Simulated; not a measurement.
LaAs: the change of pressure with volume scale

Periodic Kohn-Sham DFT of a crystal at fixed atoms, scaled to volume_scale times the given cell; pressure positive in compression, energy less spherical unpolarised free atoms, largest_vzz the field gradient of largest size among the nuclei. The results are calculated, by an electronic-structure code.

The cell before it is scaled or strained (space group Fm-3m, No. 225):
```
LaAs
1.0
      0.0000     3.0991     3.0991
      3.0991     0.0000     3.0991
      3.0991     3.0991     0.0000
La As
1 1
Direct
  0.00000 0.00000 0.00000
  0.50000 0.50000 0.50000
```

Settings of every row: method frozen-core PAW; functional PBEsol; relativity scalar; k mesh 10x10x10; filling fermi-dirac; smearing width 0.05 eV; wave cutoff 420 eV; paw set soft_2.

Atom start moment: 0 on all atoms.

Limits: PAW files made with PBE; no spin-orbit coupling on heavy atoms; the cell comes from a prototype or a list of computed structures and needn't be the stable phase.

```csv
row,volume scale,V (Å³/atom),pressure (GPa)
1,0.96,28.574,-0.152
2,0.98,29.17,?
3,1,29.765,-2.793
4,1.02,30.36,-3.916
5,1.04,30.956,-4.924
```

Question: what pressure should row 2 give?

Worked fit of pressure. Take u = (V_r/V)^(2/3) − 1 with V_r = 30.062 Å³ an atom, which is twice the finite (Eulerian) strain; such expansions in the strain, on which the Birch-Murnaghan equation of state is built, carry the rest volume and the bulk modulus. The shown rows have u = 0.03442, 0.00664, -0.00655, -0.01935. Least squares give pressure = −3.3689 + 85.083 × u + 243.39 × u² GPa; a straight line predicts inner rows, each left out in turn, worse (root mean square 0.11 against 0.00055 GPa). All shown rows lie on it to the printed digit. The withheld row has u = 0.02028, so the fit gives −3.3689 + 85.083 × (0.02028) + 243.39 × (0.02028)² = -1.543 GPa.

The calculation gave -1.543 GPa. The fit meets it to the printed digit.

Timing: 5 timed runs behind this (inputs of 2 atoms) needed 3.9 to 12 s of wall time each (median 4.5 s), on one thread (processor not recorded). The program was a development build.
